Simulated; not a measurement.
# Bands of LaAg

```yaml
crystal:
  lattice:
    - [3.80799, 0.00000, 0.00000]
    - [0.00000, 3.80799, 0.00000]
    - [0.00000, 0.00000, 3.81828]
  atoms:
    - { symbol: La, position: [0.50000, 0.50000, 0.50000] }
    - { symbol: Ag, position: [0.00000, 0.00000, 0.00000] }
```

Atoms are numbered in the order listed.

Structure from Materials Project entry mp-1948 (possibly hypothetical), not relaxed further.

No spin–orbit coupling, which matters for the heavy atoms here.

Method: DFT, PBEsol, all-electron LAPW, scalar-relativistic.

Settings: a Γ-centred 10×10×10 k mesh, Fermi–Dirac smearing of 0.05 eV, basis error target 1 meV/atom, no spin polarisation.

Points in fractions of the reciprocal vectors of this cell: Γ (0, 0, 0), X (0, 0.5, 0), M (0.5, 0.5, 0), Z (0, 0, 0.5), R (0, 0.5, 0.5), A (0.5, 0.5, 0.5). The path joins them by straight lines in the order Γ–X–M–Γ–Z–R–A–Z–X; legs that retrace an earlier one aren't tabulated. Energies are in eV from the Fermi level.

Problem. List the levels at M between -5 and 1 eV.

Solution. -4.82 (×2), -4.17, -2.56, 0.84 (×2), 0.86.

Problem. List the levels at Γ between -5 and 1 eV.

Solution. -4.54 (×2), -4.53, 0.18, 0.19.

Problem. List the levels at Z between -5 and 1 eV.

Solution. -4.91, -4.55 (×2), -4.53, -4.48, -2.23, -1.80, -0.10.

Problem. What is the band gap?

Solution. none: bands cross the Fermi level, a metal.

Cost: the run behind this (2 atoms in its input) needed 39 s on one thread (processor not recorded). The program was a development build.
